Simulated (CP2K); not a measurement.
# HgF2 under changes of volume

One of the cells (14.169 Å³/atom); the others are scaled copies at fixed shape and fractional positions:

```
Hg F
1.0
     3.91737    0.00000    0.00000
     1.95869    3.39254    0.00000
     1.95869    1.13085    3.19852
Hg F
1 2
Direct
  0.00000 0.00000 0.00000
  0.75000 0.75000 0.75000
  0.25000 0.25000 0.25000
```

| Item | Value |
| --- | --- |
| Program | CP2K 2026.2 |
| Functional | PBE |
| Potentials or basis | POTENTIAL_UZH Hg GTH-PBE-q12, F GTH-PBE-q7; TZVP-MOLOPT-PBE-GTH basis |
| Density cutoff | 10204 eV |
| k mesh | 8 × 8 × 8 |
| Occupations | fermi-dirac, width 0.05 eV |
| Spin | no spin polarisation |

```tsv
volume (Å³/atom)	energy over the lowest point (meV/atom)	pressure (GPa)
13.319	75.66	15.3
13.603	?	?
13.886	33.30	9.3
14.169	19.13	6.8
14.453	9.15	4.5
14.736	2.91	2.6
15.019	0.00	0.8
```

Problem. What does the run at 13.603 Å³/atom give?

Solution. Energy over the lowest point 51.49 meV/atom; pressure 12.1 GPa.

Worked out: A Birch-Murnaghan fit of order 3 (a polynomial in V^(-2/3)) to the other rows has its minimum at 15.14 Å³/atom, just outside them, with B0 = V·E''(V) = 89 GPa and B' = 4.2. It gives 51.92 meV/atom at 13.603 Å³/atom, against the run's 51.49, and -dE/dV = 11.9 GPa, against 12.1.

Energies are extrapolated to zero smearing.

Caveats: the basis of atomic orbitals isn't converged, which shifts pressures, moduli and gaps.

Timing: 7 timed runs behind this (PBE single point; inputs of 3 atoms) took 34 to 47 s of wall time each (median 37 s), on one thread of Arm Neoverse V2. Launch command: `OMP_NUM_THREADS=1 cp2k.psmp -i hgf2_eos.inp -o hgf2_eos.out`. The hosts were shared with other jobs.
